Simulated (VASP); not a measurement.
# ZnSnO3 (R-3) in VASP: a series of runs

Runs on ZnSnO3. Level: PBEsol. Tasks: single point.

Everything below comes from runs of VASP 6.6.1. Logs are shortened: lines on timing, memory, paths and dates and some standing lists are left out, and cuts for length are marked.

## 1. The crystal as given

The structure is trigonal, space group R-3 (No. 148). The conventional cell has a = 5.379 Å, b = 5.379 Å, c = 14.295 Å, α = 90.00°, β = 90.00°, γ = 120.00°. Around Sn (site symmetry 3) lie 6 O at 2.07 to 2.15 Å. Zn (site symmetry 3) is surrounded by 6 O at 2.06 to 2.34 Å. O (site symmetry 1) is surrounded by 2 Zn at 2.06 to 2.34 Å and 2 Sn at 2.07 to 2.15 Å.

The cell comes from a database or a generator and needn't be the stable form of this composition.

## 2. Single point, PBEsol

INCAR

```
PREC = Accurate
ENCUT = 450
EDIFF = 1E-7
ISMEAR = 0
SIGMA = 0.5
LREAL = F
LASPH = T
NELM = 100
ALGO = Normal
ISIF = 2
LWAVE = F
LCHARG = F
GGA = PS
NBANDS = 55
ADDGRID = F
```

KPOINTS

```
Automatic mesh
0
Gamma
  4 4 4
```

POSCAR

```
ZnSnO3
1.0
    2.6895127875      1.5527909318      4.7649044127
   -2.6895127875      1.5527909318      4.7649044127
    0.0000000000     -3.1055818637      4.7649044127
Sn Zn O
2 2 6
Direct
    0.8500380000      0.8500380000      0.8500380000
    0.1499620000      0.1499620000      0.1499620000
    0.6345380000      0.6345380000      0.6345380000
    0.3654620000      0.3654620000      0.3654620000
    0.2401540000      0.9500130000      0.5542380000
    0.5542380000      0.2401540000      0.9500130000
    0.9500130000      0.5542380000      0.2401540000
    0.4457620000      0.7598460000      0.0499870000
    0.7598460000      0.0499870000      0.4457620000
    0.0499870000      0.4457620000      0.7598460000
```

Potentials or basis: VASP PAW PBE potentials, release 64 (Sn_d, Zn, O).

Launch:

```bash
$ cat potpaw_PBE.64/Sn_d/POTCAR potpaw_PBE.64/Zn/POTCAR potpaw_PBE.64/O/POTCAR > POTCAR
$ mpirun -np 1 vasp_std > vasp.out
```

OUTCAR:

```text
PREC = Accurate
   ENCUT = 450
   EDIFF = 1E-7
   ISMEAR = 0
   LREAL = F
   LASPH = T
   NELM = 100
   ISIF = 2
   GGA = PS

 Found     14 irreducible k-points:

 Following reciprocal coordinates:
            Coordinates               Weight
  0.000000  0.000000  0.000000      1.000000
  0.250000  0.000000  0.000000      6.000000
  0.500000  0.000000  0.000000      3.000000
  0.250000  0.250000  0.000000      6.000000
  0.500000  0.250000  0.000000      6.000000
  0.500000  0.000000 -0.250000      6.000000
   k-points           NKPTS =     14   k-points in BZ     NKDIM =     14   number of bands    NBANDS=     55
   number of dos      NEDOS =    301   number of ions     NIONS =     10
   total plane-waves  NPLWV =  64000
   dimension x,y,z NGX =    40 NGY =   40 NGZ =   40
   dimension x,y,z NGXF=    80 NGYF=   80 NGZF=   80
   ions per type =               2   2   6
   NGX,Y,Z   is equivalent  to a cutoff of  11.69, 11.69, 11.69 a.u.
   NGXF,Y,Z  is equivalent  to a cutoff of  23.38, 23.38, 23.38 a.u.
 SYSTEM =  unknown system
   PREC   = accura    normal or accurate (medium, high low for compatibility)
   ISTART =      0    job   : 0-new  1-cont  2-samecut
   ICHARG =      2    charge: 1-file 2-atom 10-const
   ISPIN  =      1    spin polarized calculation?
   LNONCOLLINEAR =      F non collinear calculations
   LSORBIT =      F    spin-orbit coupling
   LASPH  =      T    aspherical Exc in radial PAW
   ENCUT  =  450.0 eV  33.07 Ry    5.75 a.u.   9.84  9.84  9.84*2*pi/ulx,y,z
   NELM   =    100;   NELMIN=  2; NELMDL= -5     # of ELM steps
   EDIFF  = 0.1E-06   stopping-criterion for ELM
   LREAL  =      F    real-space projection
   EDIFFG = 0.1E-05   stopping-criterion for IOM
   NSW    =      0    number of steps for IOM
   IBRION =     -1    ionic relax: 0-MD 1-quasi-New 2-CG
   NFREE  =      0    steps in history (QN), initial steepest desc. (CG)
   ISIF   =      2    stress and relaxation
   ISYM   =      2    0-nonsym 1-usesym 2-fastsym
   POTIM  = 0.5000    time-step for ionic-motion
   TEBEG  =    0.0;   TEEND  =   0.0 temperature during run
   PSTRESS=    0.0 pullay stress
   NELECT =      88.0000    total number of electrons
   NUPDOWN=      -1.0000    fix difference up-down
   EMIN   =  10.00;   EMAX   =-10.00  energy-range for DOS
   EFERMI =   0.00;   METHOD = LEGACY
   ISMEAR =     0;   SIGMA  =   0.50  broadening in eV -4-tet -1-fermi 0-gaus
   EFERMI_NEDOS =   21; number of points for ismear=-14 and -15
   IALGO  =     38    algorithm
   IMIX   =      4    mixing-type and parameters
     AMIX     =   0.40;   BMIX     =  1.00
     AMIX_MAG =   1.60;   BMIX_MAG =  1.00
  volume/ion in A,a.u.               =      11.94        80.57
  Fermi-wavevector in a.u.,A,eV,Ry     =   1.478785  2.794498 29.753290  2.186805
  Thomas-Fermi vector in A             =   2.593023
   LORBIT       =      0    0 simple, 1 ext, 2 COOP (PROOUT), +10 PAW based schemes
   GGA     = PS    functional components
   LHFCALC =     F    Hartree Fock is set to
   AEXX    =    0.0000 exact exchange contribution
   IVDW    =     0    specifies the selected vdW correction
   LEPSILON=     F    determine dielectric tensor
   LRPA    =     F    only Hartree local field effects (RPA)
 non-spin polarized calculation
 Gauss-broadening in eV      SIGMA  =   0.50
  energy-cutoff  :      450.00
  volume of cell :      119.40
 maximum number of plane-waves:      2615
   NGX = 19   NGY = 19   NGZ = 19

 number of electron      88.0000005 magnetization

 Free energy of the ion-electron system (eV)
  ---------------------------------------------------
  ext. energy  EPLUGINS =         0.00000000
  ---------------------------------------------------
  free energy    TOTEN  =       -58.53812519 eV

  energy without entropy =      -58.52800632  energy(sigma->0) =      -58.53306575

 E-fermi :   4.5307     XC(G=0): -11.4726

 val. band max:        3.6171838022   @ k =   0.2500   0.0000   0.0000
 cond. band min:       4.8268750435   @ k =   0.0000   0.0000   0.0000
 fundamental gap:      1.2096912413
 Fermi energy:         4.5306733377

 k-point     1 :       0.0000    0.0000    0.0000
  band No.  band energies     occupation
      1     -16.6000      2.00000
      2     -16.6000      2.00000
      3     -16.3594      2.00000
      4     -16.3594      2.00000
      5     -16.0846      2.00000
      6     -16.0098      2.00000
[... 47 lines left out ...]
     54      13.2488      0.00000
     55      14.1165      0.00000

 k-point     2 :       0.2500    0.0000    0.0000
  band No.  band energies     occupation
      1     -16.6781      2.00000
      2     -16.6284      2.00000
      3     -16.3259      2.00000
      4     -16.2695      2.00000
      5     -16.0834      2.00000
      6     -16.0403      2.00000
[... 47 lines left out ...]
     54      13.8537      0.00000
     55      14.2378      0.00000

 k-point     3 :       0.5000    0.0000    0.0000
  band No.  band energies     occupation
      1     -16.7308      2.00000
      2     -16.6499      2.00000
      3     -16.3007      2.00000
      4     -16.2058      2.00000
      5     -16.0823      2.00000
      6     -16.0675      2.00000
[... 47 lines left out ...]
     54      13.8034      0.00000
     55      14.3481      0.00000

 k-point     4 :       0.2500    0.2500    0.0000
  band No.  band energies     occupation
      1     -16.6717      2.00000
      2     -16.6364      2.00000
      3     -16.3240      2.00000
      4     -16.2695      2.00000
      5     -16.0827      2.00000
      6     -16.0422      2.00000
[... 47 lines left out ...]
     54      13.9960      0.00000
     55      14.1260      0.00000

 k-point     5 :       0.5000    0.2500    0.0000
  band No.  band energies     occupation
      1     -16.7605      2.00000
      2     -16.5744      2.00000
      3     -16.4138      2.00000
      4     -16.1288      2.00000
      5     -16.0846      2.00000
      6     -16.0614      2.00000
[... 47 lines left out ...]
     54      13.9730      0.00000
     55      14.2807      0.00000

 k-point     6 :       0.5000    0.0000   -0.2500
  band No.  band energies     occupation
      1     -16.7623      2.00000
      2     -16.5745      2.00000
      3     -16.4109      2.00000
      4     -16.1279      2.00000
      5     -16.0844      2.00000
      6     -16.0633      2.00000
[... 47 lines left out ...]
     54      13.7621      0.00000
     55      14.3979      0.00000

 [... further k-points ...]
[... 5 lines left out ...]
  --------------------------------------------------------------------------------------
  -------------------------------------------------------------------------------------
  Total       -5.7369008     -5.7369008     -5.2799709      0.0000001      0.0000000      0.0000000
  in kB      -76.9831854    -76.9831854    -70.8516665      0.0000016      0.0000000      0.0000000
  external PRESSURE =     -74.9393458 kB  Pullay stress =       0.0000000 kB

 VOLUME and BASIS-vectors are now :
 -----------------------------------------------------------------------------
  energy-cutoff  :      450.00
  volume of cell :      119.40
      direct lattice vectors                 reciprocal lattice vectors
     2.689512788  1.552790932  4.764904413     0.185907277  0.107333617  0.069955933
    -2.689512788  1.552790932  4.764904413    -0.185907277  0.107333617  0.069955933
     0.000000000 -3.105581864  4.764904413     0.000000000 -0.214667233  0.069955933

 POSITION                                       TOTAL-FORCE (eV/Angst)
 -----------------------------------------------------------------------------------
      0.00000     -0.00000     12.15105        -0.000000      0.000000     -0.069883
      0.00000     -0.00000      2.14366        -0.000000     -0.000000      0.069883
      0.00000     -0.00000      9.07054        -0.000000      0.000000     -0.018161
      0.00000     -0.00000      5.22417        -0.000000     -0.000000      0.018161
     -1.90917      0.12685      8.31192         0.003709      0.023810     -0.042296
      0.84473     -1.71682      8.31192        -0.022474     -0.008693     -0.042296
      1.06444      1.58997      8.31192         0.018766     -0.015117     -0.042296
     -0.84473      1.71682      5.98279         0.022474      0.008693      0.042296
      1.90917     -0.12685      5.98279        -0.003709     -0.023810      0.042296
     -1.06444     -1.58997      5.98279        -0.018766      0.015117      0.042296
 -----------------------------------------------------------------------------------
    total drift:                               -0.000000      0.000000     -0.000000

  FREE ENERGIE OF THE ION-ELECTRON SYSTEM (eV)
  ---------------------------------------------------
  free  energy   TOTEN  =       -58.5381251923 eV

  energy  without entropy=      -58.5280063171  energy(sigma->0) =      -58.53306575
```

Run time: 74 s. Hardware: 1 thread of Intel Xeon Platinum 8488C (Sapphire Rapids), shared host; peak memory 0.27 GiB.

The run converged, but some of its settings lie outside the range that counts as converged, so its numbers aren't taken as properties of the crystal.

Results:

```
Free energy            : -58.5381 eV
Largest force          : 0.070 eV/Å
Band gap on the k mesh : 1.21 eV, indirect (least direct gap 1.27 eV)
```

Caveat: the cutoff is under 1.25 times the usual one of these potentials, so pressure, stress and relaxed cells hold a basis-set (Pulay) error; the PAW data sets were made with another functional, which shifts forces and pressure a little; spin-orbit coupling is left out, which moves the levels of the heavy elements.

## 3. Single point, PBEsol

INCAR, as its differences from that of step 2:

```diff
@@ -4,3 +4,3 @@
 ISMEAR = 0
-SIGMA = 0.5
+SIGMA = 0.1
 LREAL = F
```

KPOINTS is that of step 2.

POSCAR is that of step 2.

Potentials or basis: VASP PAW PBE potentials, release 64 (Sn_d, Zn, O).

Launch:

```bash
$ cat potpaw_PBE.64/Sn_d/POTCAR potpaw_PBE.64/Zn/POTCAR potpaw_PBE.64/O/POTCAR > POTCAR
$ mpirun -np 1 vasp_std > vasp.out
```

OUTCAR:

```text
PREC = Accurate
   ENCUT = 450
   EDIFF = 1E-7
   ISMEAR = 0
   LREAL = F
   LASPH = T
   NELM = 100
   ISIF = 2
   GGA = PS

 Found     14 irreducible k-points:

 Following reciprocal coordinates:
            Coordinates               Weight
  0.000000  0.000000  0.000000      1.000000
  0.250000  0.000000  0.000000      6.000000
  0.500000  0.000000  0.000000      3.000000
  0.250000  0.250000  0.000000      6.000000
  0.500000  0.250000  0.000000      6.000000
  0.500000  0.000000 -0.250000      6.000000
   k-points           NKPTS =     14   k-points in BZ     NKDIM =     14   number of bands    NBANDS=     55
   number of dos      NEDOS =    301   number of ions     NIONS =     10
   total plane-waves  NPLWV =  64000
   dimension x,y,z NGX =    40 NGY =   40 NGZ =   40
   dimension x,y,z NGXF=    80 NGYF=   80 NGZF=   80
   ions per type =               2   2   6
   NGX,Y,Z   is equivalent  to a cutoff of  11.69, 11.69, 11.69 a.u.
   NGXF,Y,Z  is equivalent  to a cutoff of  23.38, 23.38, 23.38 a.u.
 SYSTEM =  unknown system
   PREC   = accura    normal or accurate (medium, high low for compatibility)
   ISTART =      0    job   : 0-new  1-cont  2-samecut
   ICHARG =      2    charge: 1-file 2-atom 10-const
   ISPIN  =      1    spin polarized calculation?
   LNONCOLLINEAR =      F non collinear calculations
   LSORBIT =      F    spin-orbit coupling
   LASPH  =      T    aspherical Exc in radial PAW
   ENCUT  =  450.0 eV  33.07 Ry    5.75 a.u.   9.84  9.84  9.84*2*pi/ulx,y,z
   NELM   =    100;   NELMIN=  2; NELMDL= -5     # of ELM steps
   EDIFF  = 0.1E-06   stopping-criterion for ELM
   LREAL  =      F    real-space projection
   EDIFFG = 0.1E-05   stopping-criterion for IOM
   NSW    =      0    number of steps for IOM
   IBRION =     -1    ionic relax: 0-MD 1-quasi-New 2-CG
   NFREE  =      0    steps in history (QN), initial steepest desc. (CG)
   ISIF   =      2    stress and relaxation
   ISYM   =      2    0-nonsym 1-usesym 2-fastsym
   POTIM  = 0.5000    time-step for ionic-motion
   TEBEG  =    0.0;   TEEND  =   0.0 temperature during run
   PSTRESS=    0.0 pullay stress
   NELECT =      88.0000    total number of electrons
   NUPDOWN=      -1.0000    fix difference up-down
   EMIN   =  10.00;   EMAX   =-10.00  energy-range for DOS
   EFERMI =   0.00;   METHOD = LEGACY
   ISMEAR =     0;   SIGMA  =   0.10  broadening in eV -4-tet -1-fermi 0-gaus
   EFERMI_NEDOS =   21; number of points for ismear=-14 and -15
   IALGO  =     38    algorithm
   IMIX   =      4    mixing-type and parameters
     AMIX     =   0.40;   BMIX     =  1.00
     AMIX_MAG =   1.60;   BMIX_MAG =  1.00
  volume/ion in A,a.u.               =      11.94        80.57
  Fermi-wavevector in a.u.,A,eV,Ry     =   1.478785  2.794498 29.753290  2.186805
  Thomas-Fermi vector in A             =   2.593023
   LORBIT       =      0    0 simple, 1 ext, 2 COOP (PROOUT), +10 PAW based schemes
   GGA     = PS    functional components
   LHFCALC =     F    Hartree Fock is set to
   AEXX    =    0.0000 exact exchange contribution
   IVDW    =     0    specifies the selected vdW correction
   LEPSILON=     F    determine dielectric tensor
   LRPA    =     F    only Hartree local field effects (RPA)
 non-spin polarized calculation
 Gauss-broadening in eV      SIGMA  =   0.10
  energy-cutoff  :      450.00
  volume of cell :      119.40
 maximum number of plane-waves:      2615
   NGX = 19   NGY = 19   NGZ = 19

 number of electron      88.0000005 magnetization

 Free energy of the ion-electron system (eV)
  ---------------------------------------------------
  ext. energy  EPLUGINS =         0.00000000
  ---------------------------------------------------
  free energy    TOTEN  =       -58.53622280 eV

  energy without entropy =      -58.53622280  energy(sigma->0) =      -58.53622280

 E-fermi :   4.0867     XC(G=0): -11.4723

 val. band max:        3.6188566462   @ k =   0.2500   0.0000   0.0000
 cond. band min:       4.8272690795   @ k =   0.0000   0.0000   0.0000
 fundamental gap:      1.2084124333
 Fermi energy:         4.0866935056

 k-point     1 :       0.0000    0.0000    0.0000
  band No.  band energies     occupation
      1     -16.6012      2.00000
      2     -16.6012      2.00000
      3     -16.3607      2.00000
      4     -16.3607      2.00000
      5     -16.0862      2.00000
      6     -16.0114      2.00000
[... 47 lines left out ...]
     54      13.2491      0.00000
     55      14.1176      0.00000

 k-point     2 :       0.2500    0.0000    0.0000
  band No.  band energies     occupation
      1     -16.6792      2.00000
      2     -16.6296      2.00000
      3     -16.3273      2.00000
      4     -16.2709      2.00000
      5     -16.0850      2.00000
      6     -16.0419      2.00000
[... 47 lines left out ...]
     54      13.8546      0.00000
     55      14.2381      0.00000

 k-point     3 :       0.5000    0.0000    0.0000
  band No.  band energies     occupation
      1     -16.7319      2.00000
      2     -16.6510      2.00000
      3     -16.3021      2.00000
      4     -16.2072      2.00000
      5     -16.0838      2.00000
      6     -16.0690      2.00000
[... 47 lines left out ...]
     54      13.8041      0.00000
     55      14.3490      0.00000

 k-point     4 :       0.2500    0.2500    0.0000
  band No.  band energies     occupation
      1     -16.6729      2.00000
      2     -16.6376      2.00000
      3     -16.3254      2.00000
      4     -16.2709      2.00000
      5     -16.0842      2.00000
      6     -16.0437      2.00000
[... 47 lines left out ...]
     54      13.9964      0.00000
     55      14.1263      0.00000

 k-point     5 :       0.5000    0.2500    0.0000
  band No.  band energies     occupation
      1     -16.7616      2.00000
      2     -16.5756      2.00000
      3     -16.4151      2.00000
      4     -16.1303      2.00000
      5     -16.0861      2.00000
      6     -16.0630      2.00000
[... 47 lines left out ...]
     54      13.9732      0.00000
     55      14.2812      0.00000

 k-point     6 :       0.5000    0.0000   -0.2500
  band No.  band energies     occupation
      1     -16.7634      2.00000
      2     -16.5757      2.00000
      3     -16.4122      2.00000
      4     -16.1294      2.00000
      5     -16.0860      2.00000
      6     -16.0649      2.00000
[... 47 lines left out ...]
     54      13.7627      0.00000
     55      14.3985      0.00000

 [... further k-points ...]
[... 5 lines left out ...]
  --------------------------------------------------------------------------------------
  -------------------------------------------------------------------------------------
  Total       -5.7853730     -5.7853730     -5.3109859      0.0000002      0.0000000      0.0000000
  in kB      -77.6336320    -77.6336320    -71.2678545      0.0000024      0.0000000      0.0000000
  external PRESSURE =     -75.5117061 kB  Pullay stress =       0.0000000 kB

 VOLUME and BASIS-vectors are now :
 -----------------------------------------------------------------------------
  energy-cutoff  :      450.00
  volume of cell :      119.40
      direct lattice vectors                 reciprocal lattice vectors
     2.689512788  1.552790932  4.764904413     0.185907277  0.107333617  0.069955933
    -2.689512788  1.552790932  4.764904413    -0.185907277  0.107333617  0.069955933
     0.000000000 -3.105581864  4.764904413     0.000000000 -0.214667233  0.069955933

 POSITION                                       TOTAL-FORCE (eV/Angst)
 -----------------------------------------------------------------------------------
      0.00000     -0.00000     12.15105         0.000000      0.000000     -0.072028
      0.00000     -0.00000      2.14366         0.000000     -0.000000      0.072028
      0.00000     -0.00000      9.07054         0.000000      0.000000     -0.018947
      0.00000     -0.00000      5.22417         0.000000     -0.000000      0.018947
     -1.90917      0.12685      8.31192         0.000924      0.022028     -0.045265
      0.84473     -1.71682      8.31192        -0.019539     -0.010214     -0.045265
      1.06444      1.58997      8.31192         0.018615     -0.011814     -0.045265
     -0.84473      1.71682      5.98279         0.019539      0.010214      0.045265
      1.90917     -0.12685      5.98279        -0.000924     -0.022028      0.045265
     -1.06444     -1.58997      5.98279        -0.018615      0.011814      0.045265
 -----------------------------------------------------------------------------------
    total drift:                               -0.000000      0.000000     -0.000000

  FREE ENERGIE OF THE ION-ELECTRON SYSTEM (eV)
  ---------------------------------------------------
  free  energy   TOTEN  =       -58.5362227950 eV

  energy  without entropy=      -58.5362227950  energy(sigma->0) =      -58.53622280
```

It took 73 s on 1 thread of Intel Xeon Platinum 8488C (Sapphire Rapids), shared host; peak memory 0.26 GiB.

These settings aren't checked as converged: the numbers below hold their error.

Results:

* Free energy: -58.5362 eV
* Largest force: 0.072 eV/Å
* Band gap on the k mesh: 1.21 eV, indirect (least direct gap 1.27 eV)

Caveat: the cutoff is under 1.25 times the usual one of these potentials, so pressure, stress and relaxed cells hold a basis-set (Pulay) error; the PAW data sets were made with another functional, which shifts forces and pressure a little; spin-orbit coupling is left out, which moves the levels of the heavy elements.
